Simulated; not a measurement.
**CuCl: stress in a strained cell**

CuCl is deformed so: zz strain of +1 %. What stress and forces result, by LAPW, PAW and all-electron datasets made for the crystal?

Program: an electronic-structure code. Level of theory: DFT PBE, scalar-relativistic. These are calculated values, not measurements.

## (1) The starting structure

It takes space group F-43m (No. 216, cubic). Conventional cell: a = 5.420 Å, b = 5.420 Å, c = 5.420 Å, α = 90.00°, β = 90.00°, γ = 90.00°. Cu (site symmetry -43m) has 4 Cl at 2.35 Å as nearest neighbours. Cl (site symmetry -43m) has 4 Cu at 2.35 Å as nearest neighbours.

Structure file:

```xyz
2
Lattice="0.0000 2.7101 2.7101 2.7101 0.0000 2.7101 2.7101 2.7101 0.0000" Properties=species:S:1:pos:R:3 pbc="T T T"
Cu    0.0000    0.0000    0.0000
Cl    4.0652    4.0652    4.0652
```

Atoms are numbered in the order of the input: Cu1, Cl2.

## (2) The deformed structure

Space group F-43m before, I-4m2 after.

## (3) Full-potential LAPW

input.yaml

```yaml
crystal:
  lattice:
    - [0.0, 2.7101, 2.737201]
    - [2.7101, 0.0, 2.737201]
    - [2.7101, 2.7101, 0.0]
  atoms:
    - { symbol: Cu, position: [0.0, 0.0, 0.0] }
    - { symbol: Cl, position: [0.75, 0.75, 0.75] }
kpoints:
  mp_grid: { grid: [11, 11, 11] }
  band_path:
    path:
      - [0.0, 0.0, 0.0]
      - [0.5, 0.0, 0.5]
      - [0.75, 0.25, 0.5]
      - [0.5, 0.5, 0.5]
      - [0.0, 0.0, 0.0]
      - [0.5, 0.5, 0.0]
      - [0.6274629938, 0.6274629938, 0.2549259876]
      - [0.3725370062, 0.3725370062, 0.7450740124]
      - [0.0, 0.0, 0.0]
    npoints: 5
scf:
  occupations: { method: fermi_dirac, width: 0.03 }
hamiltonian:
  xc: pbe
  pseudopotentials: { kind: all_electron, lapw: { basis_error: 0.00025 } }
output:
  forces: true
  stress: true
  eigenvalues: true
```

Run with:

```console
dft run input.yaml --threads 1 --pin off --max-ram 3072MiB --backend cpu --events-out ev --progress --plain --runs-dir out
```

What it wrote (excerpt; [...] marks lines left out):

```text
LAPW: plane waves up to 9.280 Å⁻¹, error target 2.5e-4 eV per atom; small_component_spin mean_spin; Cl in spheres of 1.056 Å, 15 of its electrons in bands, Dirac shells []; Cu in spheres of 1.299 Å, 19 of its electrons in bands, Dirac shells []
[...]
Pseudopotentials: kind: all_electron
Pseudopotential: Cu, LAPW, valence charge 19, Koelling and Harmon's equation, gaussian nucleus
Pseudopotential: Cl, LAPW, valence charge 15, Koelling and Harmon's equation, gaussian nucleus
Functional definition: PBE
[...]
Crystal: 2 atoms, lattice volume = 40.208 Å³
Basis set: ecut = 328.14028624587417 eV, 537 PW (Γ), exchange–correlation at level 2
Bands: 21, of which v1, the nominal top of the filled ones, is band 17 counted from 1 (16 counted from 0)
Symmetry: 8 space group operations
Space group: I-4m2 (ITA 119), of the structure as read, at distance tolerance 3.4e-5 Å
k-points: 126 of 1331 (time reversal used)
[...]
SCF iter   1: F=—  HF=-57593.292657 eV  |F-HF|=—  |Δ(HF+E_count)|=         —  Δρ=2.38e-2  dr2=3.35e-1  ethr=9.80e-4  ⟨swp⟩=2.0  Hψ=18161  notcnv=0
[...]
the basis was enlarged: its passes take 594.1 KiB over the memory plan, 1 of 1 planned eigensolver slots
[...]
SCF iter   8: F=-57593.082372 eV  HF=-57593.082372 eV  |F-HF|=9.17e-10  |Δ(HF+E_count)|=   1.77e-7  Δρ=8.82e-7  dr2=2.44e-10  ethr=3.50e-10  ⟨swp⟩=3.0  Hψ=8525  notcnv=0
[...]
NSCF: frozen V_eff on 41 k-points
SCF converged after 8 iterations
Free energy (F): -57593.082372 eV
[...]
E sigma→0 (E₀):  -57593.082371 eV
Entropy (-TS):   -0.000001 eV (-0.000 meV/atom)
Fermi energy:    7.789423 eV
[...]
--- Forces (eV/Å), atoms counted from 1 ---
  atom   1  Cu    -0.00000000     0.00000000     0.00000000
  atom   2  Cl     0.00000000     0.00000000     0.00000000
[...]
--- Stress (GPa, compression-positive) ---
       -0.298534      -0.000000      -0.000000
       -0.000000      -0.298534      -0.000000
       -0.000000      -0.000000      -0.426287
  P = ⅓ Tr σ = -0.3411 GPa (-3.411 kbar)
--- Band table (eV; the first three rows and the last of 126) ---
  k-point 0: bands = ["-240.1159", "-179.0380", "-179.0363", "-179.0363", "-103.5188", "-60.9487", "-60.9487", "-60.9472", "-9.4612", "2.6144", "2.6306", "2.6306", "6.0536", "6.0661", "7.4889", "7.5014", "7.5014", "8.0106", "14.1433", "14.1596", "14.1596"]
[...]
```

It took 1.8 min on 1 thread of Arm Neoverse N1, shared host; peak memory 0.52 GiB.

Read from it: pressure -0.34 GPa; gap 0.51 eV, direct at Γ.

## (4) PAW with frozen cores

input.yaml

```yaml
crystal:
  lattice:
    - [0.0, 2.7101, 2.737201]
    - [2.7101, 0.0, 2.737201]
    - [2.7101, 2.7101, 0.0]
  atoms:
    - { symbol: Cu, position: [0.0, 0.0, 0.0] }
    - { symbol: Cl, position: [0.75, 0.75, 0.75] }
kpoints:
  mp_grid: { grid: [11, 11, 11] }
scf:
  occupations: { method: fermi_dirac, width: 0.03 }
hamiltonian:
  xc: pbe
  pseudopotentials: { kind: paw }
output:
  forces: true
  stress: true
  eigenvalues: true
  efg: { contact_densities: true }
  write_density: true
  write_potential: true
  elf: true
  volumetric_format: npy
```

Run with:

```console
dft run input.yaml --threads 1 --pin off --max-ram 3072MiB --backend cpu --events-out ev --progress --plain --runs-dir out
```

What it wrote:

```text
Engine: dft
Pseudopotentials: kind: paw
Pseudopotential: Cu, paw, valence charge 19, recommended cutoff 420 eV (normal)
Pseudopotential: Cl, paw, valence charge 7, recommended cutoff 420 eV (normal)
[... 1 set-up line as earlier in the session ...]
  parameter kappa = 0.804
  parameter beta = 0.06672455060314922
  exchange = pbe_x(kappa = kappa, mu = beta*pi^2/3)
  correlation = pbe_c(beta = beta)
Crystal: 2 atoms, lattice volume = 40.208 Å³
Basis set: ecut = 420 eV, 773 PW (Γ), exchange–correlation on 54×54×54 points (8 copies of the dense FFT grid, shifted against one another)
Bands: 17, of which v1, the nominal top of the filled ones, is band 13 counted from 1 (12 counted from 0)
[... 2 set-up lines as earlier in the session ...]
k-points: 126 of 1331 (time reversal used)
Non-local potential: Cu, projectors of the file, l = 0: 3, l = 1: 2, l = 2: 3, l = 3: 1
Non-local potential: Cl, projectors of the file, l = 0: 2, l = 1: 2, l = 2: 2
PAW form: soft (Blöchl's): semilocal exchange-correlation on the pseudo side does not see the compensation charge
PAW one-centre angular grid: Cu, 590 points (default); XC on 64 Gauss nodes
PAW one-centre angular grid: Cl, 110 points (default); XC on 64 Gauss nodes
Initial density: superposition of atomic densities (neutral atoms: chi_scale 0, normalization atom), corrected by the library's trained network
Initial wavefunctions: pseudopotential atomic-orbital guess
Functional: x = pbe(κ = 0.804, μ = 0.2195149727645171), c = pbe(β = 0.06672455060314922)
SCF iter   1: F=—  HF=-7705.430005 eV  |F-HF|=—  |Δ(HF+E_count)|=         —  Δρ=6.54e-4  dr2=7.37e-5  ethr=1.77e-3  ⟨swp⟩=6.0  Hψ=11058  notcnv=0
preconditioner: auto → none  [insulator: Δε(μ)=0.509 eV  Ē_g=10.334 eV  σ=0.030 eV  W_gap=1.00  n_scr=14 (ndim 8)  ℏωp=24.8 eV  f_vac=0.149  D(μ)=0.00/eV (n_scr^D=0)  ε∞_Penn≈6.8]
SCF iter   2: F=—  HF=-7705.430369 eV  |F-HF|=—  |Δ(HF+E_count)|=   3.63e-4  Δρ=7.60e-4  dr2=1.42e-4  ethr=2.83e-7  ⟨swp⟩=3.0  Hψ=5796  notcnv=0
SCF iter   3: F=—  HF=-7705.430353 eV  |F-HF|=—  |Δ(HF+E_count)|=   1.59e-5  Δρ=3.22e-4  dr2=2.20e-5  ethr=2.83e-7  ⟨swp⟩=2.0  Hψ=3654  notcnv=0
SCF iter   4: F=—  HF=-7705.430379 eV  |F-HF|=—  |Δ(HF+E_count)|=   2.57e-5  Δρ=1.56e-4  dr2=6.06e-6  ethr=8.45e-8  ⟨swp⟩=2.0  Hψ=3151  notcnv=0
SCF iter   5: F=—  HF=-7705.430380 eV  |F-HF|=—  |Δ(HF+E_count)|=   1.06e-6  Δρ=1.07e-4  dr2=2.59e-6  ethr=2.33e-8  ⟨swp⟩=2.3  Hψ=2689  notcnv=0
SCF iter   6: F=—  HF=-7705.430379 eV  |F-HF|=—  |Δ(HF+E_count)|=   3.59e-7  Δρ=4.70e-5  dr2=4.93e-7  ethr=9.97e-9  ⟨swp⟩=2.2  Hψ=3015  notcnv=0
SCF iter   7: F=-7705.430379 eV  HF=-7705.430379 eV  |F-HF|=1.66e-10  |Δ(HF+E_count)|=   8.46e-8  Δρ=7.10e-7  dr2=2.10e-10  ethr=3.85e-10  ⟨swp⟩=6.0  Hψ=13089  notcnv=0
SCF 1 converged in 7 iterations: F = -7705.430379 eV  dr2 = 2.10e-10
SCF converged after 7 iterations
Free energy (F): -7705.430379 eV
Harris-Foulkes:  -7705.430379 eV  (|F-HF|=1.66e-10)
Internal energy: -7705.430379 eV  (E = F + TS)
E sigma→0 (E₀):  -7705.430379 eV
Entropy (-TS):   -0.000001 eV (-0.000 meV/atom)
Fermi energy:    7.468287 eV
--- Per-component energies (eV) ---
  E_band       = -522.481092
  E_kinetic    = 461.742719
  E_local      = -5892.823937  (includes V_loc(G=0)·N_el)
  E_nonlocal   = 436.969114
  E_hartree    = 2591.928599
  E_xc         = -193.770655
  E_vxc        = -233.747065  (∫ρ·V_xc dr)
  E_paw        = -2338.313835  (= ΣΔE_a)
  E_vpaw       = -478.480240  (= ΣTr[D̂ρ^β])
  E_aug_tail   = 0.000384  (compensation charges beyond the density's cutoff)
  E_ewald      = -2771.162768
  E_smearing   = -0.000001  (= −TS)
  E_closure    = -0.000000  (closes the sum)
  Σ components = -7705.430379   (vs F -7705.430379, Δ=0.00e0)
--- Forces (eV/Å), atoms counted from 1 ---
  atom   1  Cu    -0.00000000    -0.00000000    -0.00000000
  atom   2  Cl    -0.00000000     0.00000000    -0.00000000
  max |Σ_I F_I| component: 2.01e-16 eV/Å
--- Stress (GPa, compression-positive) ---
       -0.332199      -0.000000      -0.000000
        0.000000      -0.332199      -0.000000
       -0.000000      -0.000000      -0.460794
  P = ⅓ Tr σ = -0.3751 GPa (-3.751 kbar)
--- PAW observables at the nuclei: V_zz in 10²¹ V/m², potentials from the cell's mean, atoms counted from 1 ---
  atom   1  Cu V_zz =    -0.096612   η = 0.0000   by run symmetry: allowed
            electrostatic potential = -3754.084379 V   contact ρ = 147535.152580 e/Å³
  atom   2  Cl V_zz =    +0.223576   η = 0.0000   by run symmetry: allowed
            electrostatic potential = -1774.382259 V   contact ρ = 24094.594636 e/Å³
--- Band table (eV; the first three rows and the last of 126) ---
  k-point 0: bands = ["-103.8391", "-61.2688", "-61.2688", "-61.2673", "-9.7833", "2.2944", "2.3105", "2.3105", "5.7318", "5.7442", "7.1678", "7.1804", "7.1804", "7.6893", "13.8198", "13.8360", "13.8360"]
  k-point 1: bands = ["-103.8391", "-61.2689", "-61.2689", "-61.2673", "-9.7514", "2.1392", "2.3011", "2.3134", "5.7271", "5.7386", "6.9393", "7.1348", "7.1422", "8.0915", "13.6289", "13.9327", "13.9474"]
  k-point 2: bands = ["-103.8391", "-61.2690", "-61.2689", "-61.2673", "-9.6638", "1.7360", "2.3028", "2.3204", "5.7214", "5.7304", "6.6089", "7.0323", "7.0383", "8.8061", "13.2813", "14.1676", "14.1973"]
  k-point 125: bands = ["-103.8391", "-61.2690", "-61.2690", "-61.2677", "-9.2194", "0.7063", "2.0981", "2.2033", "5.5937", "5.8024", "5.8963", "6.1498", "6.1518", "10.8012", "11.7309", "15.6613", "17.5899"]
```

Run time: 20 s. Hardware: 1 thread of Arm Neoverse N1, shared host; peak memory 0.41 GiB.

Read from it: pressure -0.38 GPa; gap on the k mesh 0.51 eV (an odd mesh misses the zone boundary); Vzz Cu1 -0.10 (η = 0.00), Cl2 0.22 (η = 0.00) (10²¹ V/m²).

The fields are shown in the conventional cell of this run's space group, carried over from its grid by interpolation.

Density in a lattice plane of the grid's cell (edges 3.83 and 5.47 Å, at 0.000 of the third edge), which holds Cu and Cl.

Values in e/Å³, 12 rows by 8 columns:
```
13.25  3.10  0.39  0.56  0.76  0.56  0.39  3.08
 0.60  0.37  0.55  1.54  1.59  1.54  0.55  0.37
 0.09  0.16  0.65  1.62 -0.25  1.62  0.65  0.16
 0.04  0.09  0.40  1.42  1.58  1.42  0.40  0.09
 0.02  0.04  0.15  0.48  0.76  0.48  0.15  0.04
 0.01  0.02  0.05  0.11  0.15  0.11  0.05  0.02
 0.02  0.02  0.02  0.03  0.04  0.03  0.02  0.02
 0.04  0.03  0.02  0.02  0.02  0.02  0.02  0.03
 0.09  0.07  0.04  0.02  0.02  0.02  0.04  0.07
 0.60  0.31  0.09  0.03  0.02  0.03  0.09  0.31
13.25  3.11  0.24  0.07  0.04  0.07  0.24  3.13
70.69 11.58  0.42  0.16  0.14  0.16  0.42 11.58
```
Columns run along the first of these edges and rows up along the second, over one cell in 8 and 12 even steps from the bottom left corner. Atoms in the plane (fractional): Cu at (0.00, 0.00), Cl at (0.50, 0.75).

ELF in the same plane.

Ten even steps from '0' (0.00) to '9' (0.93):
```
7631125777521136
3211268999862112
1111589888985111
1114898656898411
0126898414898621
0026898656898620
0025789888987520
0013578999875310
0001356777653100
0000013444310000
0000000111000000
0000000000000000
0000000000000000
0000000000000000
0000000000000000
1111100000001111
1111110000011111
3221110000011122
7632111111111236
9842112343211248
```
Columns run along the first of these edges and rows up along the second, over one cell in 16 and 20 even steps from the bottom left corner. Atoms in the plane (fractional): Cu at (0.00, 0.00), Cl at (0.50, 0.75).

Both are smooth fields of the valence electrons: close to the nuclei they are not physical.

The highest ELF values outside the cores: 0.88 in the shell around Cl, 0.7 Å from Cl.

## (5) All-electron PAW on datasets made for the crystal

Changes to input.yaml since step 4:

```diff
@@ -14,3 +14,3 @@
   xc: pbe
-  pseudopotentials: { kind: paw }
+  pseudopotentials: { kind: all_electron, datasets: crystal }
 output:
@@ -20,5 +20 @@
   efg: { contact_densities: true }
-  write_density: true
-  write_potential: true
-  elf: true
-  volumetric_format: npy
```

Run with:

```console
dft run input.yaml --threads 1 --pin off --max-ram 3072MiB --backend cpu --events-out ev --progress --plain --runs-dir out
```

What it wrote (excerpt; [...] marks lines left out):

```text
[...]
[... 1 set-up line as earlier in the session ...]
Pseudopotential: Cu, paw, valence charge 19, recommended cutoff 300 eV (normal), Koelling and Harmon's equation, gaussian nucleus
Pseudopotential: Cl, paw, valence charge 7, recommended cutoff 300 eV (normal), Koelling and Harmon's equation, gaussian nucleus
[... 1 set-up line as earlier in the session ...]
[...]
Crystal: 2 atoms, lattice volume = 40.208 Å³
Basis set: ecut = 300 eV, 491 PW (Γ), exchange–correlation on 48×48×48 points (8 copies of the dense FFT grid, shifted against one another)
Bands: 13, of which v1, the nominal top of the filled ones, is band 9 counted from 1 (8 counted from 0)
[... 2 set-up lines as earlier in the session ...]
k-points: 126 of 1331 (time reversal used)
[...]
  atom   1  Cu    -0.00000000    -0.00000000    -0.00000000
  atom   2  Cl     0.00000000     0.00000000     0.00000000
[...]
--- Stress (GPa, compression-positive) ---
       -0.299623      -0.000000      -0.000000
        0.000000      -0.299623      -0.000000
       -0.000000      -0.000000      -0.427398
  P = ⅓ Tr σ = -0.3422 GPa (-3.422 kbar)
  It holds what live shells' own plane waves past their cutoff add
--- PAW observables at the nuclei: V_zz in 10²¹ V/m², potentials from the cell's mean, atoms counted from 1 ---
  atom   1  Cu V_zz =    -0.096458   η = 0.0000   by run symmetry: allowed
            electrostatic potential = -3753.980740 V   contact ρ = 147606.810168 e/Å³
  atom   2  Cl V_zz =    +0.225891   η = 0.0000   by run symmetry: allowed
            electrostatic potential = -1774.379906 V   contact ρ = 24119.426000 e/Å³
--- Band table (eV; the first three rows and the last of 126) ---
  k-point 0: bands = ["-9.4612", "2.6145", "2.6306", "2.6306", "6.0536", "6.0661", "7.4889", "7.5014", "7.5014", "8.0107", "14.1434"]
[...]
```

Wall time 35 s (1 thread of Arm Neoverse N1, shared host); peak memory 0.69 GiB.

Read from it: pressure -0.34 GPa; gap on the k mesh 0.51 eV (an odd mesh misses the zone boundary); Vzz Cu1 -0.10 (η = 0.00), Cl2 0.23 (η = 0.00) (10²¹ V/m²).

## (6) Side by side

Stress (GPa, compression positive):

```tsv
method	xx	yy	zz	yz	xz	xy
LAPW	-0.30	-0.30	-0.43	0.00	0.00	0.00
PAW	-0.33	-0.33	-0.46	0.00	0.00	0.00
crystal datasets	-0.30	-0.30	-0.43	0.00	0.00	0.00
```

| method | pressure (GPa) | gap on the k mesh (eV) | Vzz Cu1 (10²¹ V/m²) | Vzz Cl2 (10²¹ V/m²) | SCF cycles, all passes |
| --- | --- | --- | --- | --- | --- |
| LAPW | -0.34 | 0.51 | – | – | 8 |
| PAW | -0.38 | 0.51 | -0.10 | 0.22 | 7 |
| crystal datasets | -0.34 | 0.51 | -0.10 | 0.23 | 8 |

## (7) Results

```
                                 quantity                                              value
                                 pressure  LAPW -0.34, PAW -0.38, crystal datasets -0.34 GPa
largest shear or deviatoric stress (LAPW)                                           0.09 GPa
```

What this shows: The largest part of the stress beyond the pressure is 0.09 GPa in size, in the zz component; the atoms are carried along and not relaxed. No run of the undeformed cell stands beside it, so the pressure holds what the given cell had before the change. PAW: stress within 0.03 GPa of LAPW. Crystal datasets: stress within 0.01 GPa of LAPW.
